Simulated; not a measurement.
# Th: the change of energy less free atoms and pressure with volume scale

Periodic Kohn-Sham DFT of a crystal at fixed atoms, scaled to volume_scale times the given cell; pressure positive in compression, energy less spherical unpolarised free atoms, largest_vzz the field gradient of largest size among the nuclei. The results are calculated, by an electronic-structure code.

The cell before it is scaled or strained (space group Im-3m, No. 229):
```
CELL_PARAMETERS angstrom
-2.05500 2.05500 2.05500
2.05500 -2.05500 2.05500
2.05500 2.05500 -2.05500
ATOMIC_POSITIONS crystal
Th 0.00000 0.00000 0.00000
```

Settings of every row: method all-electron LAPW; functional PBE; relativity scalar; k mesh 13x13x13; filling fermi-dirac; smearing width 0.03 eV; basis error target 0.5 meV/atom; nucleus gaussian.

Atom start moment: 0 on all atoms.

Limits: no spin-orbit coupling on heavy atoms.

| row | volume scale | V (Å³/atom) | energy less free atoms (eV/atom) | pressure (GPa) |
| --- | --- | --- | --- | --- |
| 1 | 0.9405 | 32.648 | -7.0678 | -0.612 |
| 2 | 0.97 | 33.672 | ? | ? |
| 3 | 1 | 34.713 | -7.0393 | -3.65 |
| 4 | 1.03 | 35.755 | -7.0115 | -4.886 |
| 5 | 1.06 | 36.796 | -6.9762 | -5.957 |

Question: what energy less free atoms and pressure should row 2 give?

Worked fit of energy less free atoms. Take u = (V_r/V)^(2/3) − 1 with V_r = 35.234 Å³ an atom, which is twice the finite (Eulerian) strain; such expansions in the strain, on which the Birch-Murnaghan equation of state is built, carry the rest volume and the bulk modulus. The shown rows have u = 0.05213, 0.00998, -0.00974, -0.0285. Least squares give energy less free atoms = −7.02638 − 1.4186 × u + 11.975 × u² eV/atom; a straight line predicts inner rows, each left out in turn, worse (root mean square 0.012 against 0.00014 eV/atom). The rows lie off it by 0.0000, 0.0000, -0.0001, 0.0000. The withheld row has u = 0.03069, so the fit gives −7.02638 − 1.4186 × (0.03069) + 11.975 × (0.03069)² = -7.0586 eV/atom.

The calculation gave -7.0585 eV/atom. The fit lies 0.0001 eV/atom (0.11 % of the column's range) below it, one unit of the last digit.

Worked fit of pressure. Take u = (V_r/V)^(2/3) − 1 with V_r = 35.234 Å³ an atom, which is twice the finite (Eulerian) strain; such expansions in the strain, on which the Birch-Murnaghan equation of state is built, carry the rest volume and the bulk modulus. The shown rows have u = 0.05213, 0.00998, -0.00974, -0.0285. Least squares give pressure = −4.2903 + 62.74 × u + 149.96 × u² GPa; a straight line predicts inner rows, each left out in turn, worse (root mean square 0.15 against 0.0023 GPa). The rows lie off it by 0.000, -0.001, 0.001, 0.000. The withheld row has u = 0.03069, so the fit gives −4.2903 + 62.74 × (0.03069) + 149.96 × (0.03069)² = -2.224 GPa.

The calculation gave -2.229 GPa. The fit lies 0.005 GPa (0.094 % of the column's range) above it; its largest miss of a shown row is 0.001 GPa.

Time and hardware: 5 timed runs behind this needed 5.2 to 8.1 s of wall time each (median 5.9 s), on one thread (processor not recorded). The program was a development build.
